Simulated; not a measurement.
# ZnSnAs2: the band gap up the ladder of functionals

One table from this session's results is given with a row withheld; the runs are named, their logs left out.

Code: an electronic-structure code. PAW datasets, plane waves. Spin-unpolarised throughout; all numbers are computed.

### Starting point

The cell was relaxed beforehand with r2SCAN.

The symmetry is I-42d (No. 122, tetragonal); a = 5.864 Å, c = 11.769 Å in the conventional setting, 25.29 Å³ an atom. Zn has 4 As at 2.47 Å; Sn has 4 As at 2.62 Å; As has 2 Zn at 2.47 Å and 2 Sn at 2.62 Å.

As a file:

Space group I-42d (No. 122). a = 5.864 Å, b = 5.864 Å, c = 11.769 Å, α = 90.00°, β = 90.00°, γ = 90.00°
```json
{"atom": "Zn", "site": "4a", "symmetry": "-4..", "x": "0.0000", "y": "0.0000", "z": "0.0000"}
{"atom": "Sn", "site": "4b", "symmetry": "-4..", "x": "0.5000", "y": "0.5000", "z": "0.0000"}
{"atom": "As", "site": "8d", "symmetry": ".2.", "x": "0.2268", "y": "0.2500", "z": "0.1250"}
```

The first run:

input.yaml reads:

```yaml
crystal:
  lattice:
    - [-2.9320542739, 2.9320542739, 5.884457109]
    - [2.9320542739, -2.9320542739, 5.884457109]
    - [2.9320542739, 2.9320542739, -5.884457109]
  atoms:
    - { symbol: Zn, position: [0.0, 0.0, 0.0] }
    - { symbol: Zn, position: [0.75, 0.25, 0.5] }
    - { symbol: Sn, position: [0.5, 0.5, 0.0] }
    - { symbol: Sn, position: [0.25, 0.75, 0.5] }
    - { symbol: As, position: [0.375, 0.3517675638, 0.4767675638] }
    - { symbol: As, position: [0.6482324362, 0.125, 0.0232324362] }
    - { symbol: As, position: [0.875, 0.8982324362, 0.5232324362] }
    - { symbol: As, position: [0.1017675638, 0.625, 0.9767675638] }
kpoints:
  mp_grid: { grid: [6, 6, 6] }
  band_path:
    path:
      - [[0.0, 0.0, 0.0], [1.733097655593e-17, -1.733097655593e-17, 0.5], [0.25, 0.25, 0.25], [1.275008405243e-17, 0.5, -1.275008405243e-17], [0.0, 0.0, 0.0], [0.5, 0.5, -0.5], [0.3120684950623, 0.6879315049377, -0.3120684950623]]
      - [[-0.3120684950623, 0.3120684950623, 0.3120684950623], [0.0, 0.0, 0.0]]
      - [[1.733097655593e-17, -1.733097655593e-17, 0.5], [-0.1241369901246, 0.1241369901246, 0.5]]
      - [[0.5, 0.5, -0.1241369901246], [0.5, 0.5, -0.5]]
    npoints: 10
hamiltonian:
  xc: pbe
scf:
  occupations: { method: fermi_dirac, width: 0.02 }
  n_extra_bands: 6
output:
  forces: true
  stress: true
  eigenvalues: true
```

On the command line:

```bash
> dft run input.yaml --threads 2 --pin off --max-ram 20275MiB --backend cpu --events-out ev --progress --plain --runs-dir out
```

Among the steps run: PBE bands along the symmetry lines; Single point with r2SCAN; Single point with HSE06; PBE+SOC.

One table of the session follows, with a row left open; its other results are not shown here.

| level | gap (eV) |
| --- | --- |
| PBE | 0.00 |
| r2SCAN | 0.33 |
| HSE06 | ? |
| PBE+SOC | 0.00 |

**Question.** Estimate the row for HSE06.

As computed: gap (eV): 0.70. In the column «gap (eV)» it is the highest.

Meshes: PBE 6×6×6, r2SCAN 6×6×6, HSE06 4×4×4, PBE+SOC 6×6×6

What this shows: PBE finds no gap, while r2SCAN, HSE06 open one of up to 0.70 eV: the level of theory decides whether this is called a metal. The calculation is for fixed nuclei; the measurement holds lattice motion too.

To keep in mind: Warnings in the runs' records: stress scf threshold loose, stress exchange threshold loose.

Time and hardware: 4 timed runs behind this (inputs of 8 atoms) needed 19 s to 2.8 min of wall time each, on 2 threads of AMD EPYC 7R13 (Zen 3), plus one NVIDIA H100 GPU for 2 of the runs. For example: PBE band structure, 34 s on 2 threads; r2SCAN single point, 34 s on 2 threads; HSE06 single point, 2.8 min on one NVIDIA H100 GPU, with 2 threads. This isn't a like-for-like benchmark. The hosts were shared with other jobs. The program was a development build.
